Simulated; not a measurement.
Frozen normal mode in SiO2

Level of theory: DFT r2SCAN, scalar-relativistic, plane waves, PAW. Cutoff 500 eV, Γ-centred 6×6×6 k-points, Gaussian smearing of 0.05 eV. No spin polarisation. Energies are free energies at this smearing, counted from the undisturbed cell; pressure is positive in compression.

Reference structure (relaxed at this level; this form isn't the usual structure):

```yaml
crystal:
  lattice:
    - [-2.47324, 2.47324, 3.65636]
    - [2.47324, -2.47324, 3.65636]
    - [2.47324, 2.47324, -3.65636]
  atoms:
    - { symbol: Si, position: [0.00000, 0.00000, 0.00000] }
    - { symbol: Si, position: [0.75000, 0.25000, 0.50000] }
    - { symbol: O, position: [0.97317, 0.62500, 0.84817] }
    - { symbol: O, position: [0.37500, 0.22317, 0.34817] }
    - { symbol: O, position: [0.77683, 0.12500, 0.15183] }
    - { symbol: O, position: [0.87500, 0.02683, 0.65183] }
```

A zone-centre mode of this cell is frozen in: each atom moves by x times its row below, so x is the largest displacement.
```
atom ux uy uz
 Si1   0.045   0.098   0.000
 Si2   0.065  -0.086   0.000
  O3  -0.581   0.054   0.812
  O4   0.484  -0.065   0.091
  O5  -0.581   0.054  -0.812
  O6   0.484  -0.065  -0.091
```

| x (Å) | ΔE (meV/cell) |
| --- | --- |
| -0.2000 | 71.6 |
| -0.1000 | 15.9 |
| 0.0000 | 0.0 |
| 0.0500 | 3.8 |
| 0.0750 | 8.8 |
| 0.1250 | 25.4 |
| 0.1500 | 37.7 |
| 0.1750 | 52.9 |

Q: Predict the force along the mode (eV/Å) at each point.

A:
```csv
x (Å),force along the mode (eV/Å)
-0.2000,0.82
-0.1000,0.33
0.0000,0.00
0.0500,-0.16
0.0750,-0.24
0.1250,-0.43
0.1500,-0.55
0.1750,-0.68
```

Run times: 9 of the runs behind this (r2SCAN single point; inputs of 6 atoms) took 20 to 28 s of wall time each (median 21 s), on 1 to 2 threads of various AMD EPYC, Arm Neoverse and Intel Xeon processors. Launch command of the longest: `dft run input.yaml --threads 2 --pin off --max-ram 5120MiB --backend cpu --events-out ev --progress --plain --runs-dir out`. The hosts were shared, so the times are rough. The program was a development build.
